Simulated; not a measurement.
## TaAs2

Method: PBE, scalar-relativistic; no spin polarisation; PAW, 420 eV, Γ-centred 10×10×4 mesh, 0.05 eV Gaussian smearing; PAW files: the program's generated set soft_2.

```xyz
6
Lattice="4.7183 -1.7096 0.0068 4.7183 1.7096 0.0068 -3.8932 0.0000 6.8022" Properties=species:S:1:pos:R:3 pbc="T T T"
As   -0.7291    0.0000    3.5908
As    6.2724    0.0000    3.2251
As    2.1352    0.0000    6.0802
As    3.4081    0.0000    0.7357
Ta    4.8235    0.0000    5.4845
Ta    0.7198    0.0000    1.3314
```

The chain of runs began from a structure of the Materials Project database, expanded in volume; all values here are this work's own. Such entries can be computed or ordered models and not known phases.

The cell is relaxed to zero pressure at this level.

Path: Γ–C | C2–Y2–Γ–M2–D | D2–A–Γ | L2–Γ–V2, with Γ = (0.000, 0.000, 0.000), C = (-0.294, 0.294, 0.000), C2 = (-0.706, -0.294, 0.000), Y2 = (-0.500, -0.500, 0.000), M2 = (-0.500, -0.500, 0.500), D = (-0.732, -0.268, 0.500), D2 = (-0.268, 0.268, 0.500), A = (0.000, 0.000, 0.500), L2 = (-0.500, 0.000, 0.500), V2 = (-0.500, 0.000, 0.000) in reciprocal vectors of the calculation's cell.

Question: Is it a metal or an insulator, and if it has a gap, where are the band edges on this path?

Answer: A metal: bands cross the Fermi level.

Bands as a text map, energy in eV from the Fermi level (dashes), each leg drawn with the same width:
```
  3.71 |**   *         **   *  ******  ****        *** ************** *****   ***
  3.43 | *  * **** ** *    * **    ************************     ***  *** ***** **
  3.14 |**** **   ********     **** ******     ****         ****  * *******   *  
  2.86 |*  *   **         *  ** ** *  ***** *   ************ ***** *   *** *** **
  2.57 | ****    *    **** **  *           *  **      *   ***     *****   * *  **
  2.29 |     *    ****   **   *   *        ***     * *****        **       * ****
  2.00 |  ********* *****  *       ******** *      **  ***       *  **     ***** 
  1.71 |*  *   ***    **    ******* *     ***   *****     **  ***     *****   * *
  1.43 | **  *    * **  *******   *****   ** ******  **     **  *     ** ***** **
  1.14 |**  ***    **     ********   *****     ****         **** ****** * *  **  
  0.86 |* **  ****** ******    ******** *     *    *       *  **   *** *** **    
  0.57 |            *  ***             **    *      **    *     ***              
  0.29 |              *                  *            *  *                       
  0.00 |-------------*--*--------------****-*----------**------------------------
 -0.29 |              ****            *   **           **                        
 -0.57 |***         ***   *  ******  *    * *            **  ***      *****      
 -0.86 |*  *       **  *** **  *********** * *****     ***********   *  *  **    
 -1.14 |**  *  ****  ****** *****************     *  **    *****  ********   * **
 -1.43 | *   **  ****      ***        *     ***    **   ***         * *   **  ***
 -1.71 |  ***  ****  *       **   ************ *   ****  ****** **** *     ****  
 -2.00 |*** ***     * ********************* *** *** *  ****   **** ********* ****
 -2.29 | *** *****  ** *******           ********* ************ *** ***   *** ***
 -2.57 |  * *  **  *  * **             ***  *  ********   *  *  **** **   ** **  
 -2.86 |*  *  ******       **  ***  * *   *  ****** * *    **********  ***  ** **
 -3.14 | ******  **  * ****  **   *          *  ****       *       ****   **  *  
 -3.43 |  ***  **  **              * *     *   ****       *         *      *   **
 -3.71 |   ****   **  *   * **     **         * ** * **  *         ***      *   *
 -4.00 |    ******* **     *                   *  * *  **       ****        ** * 
        Γ      CC       Y       Γ       M       DD      A      ΓL       Γ       V
```

These numbers lack spin–orbit coupling.

Cost: the PBE single point behind this (6 atoms in its input) took 54 s on 4 threads of Arm Neoverse V2, with a peak memory of 1.6 GiB. Launch command: `dft run input.yaml --threads 4 --pin off --max-ram 7168MiB --backend cpu --events-out ev --progress --plain --runs-dir out`. The host was shared with other jobs. The program was a development build.
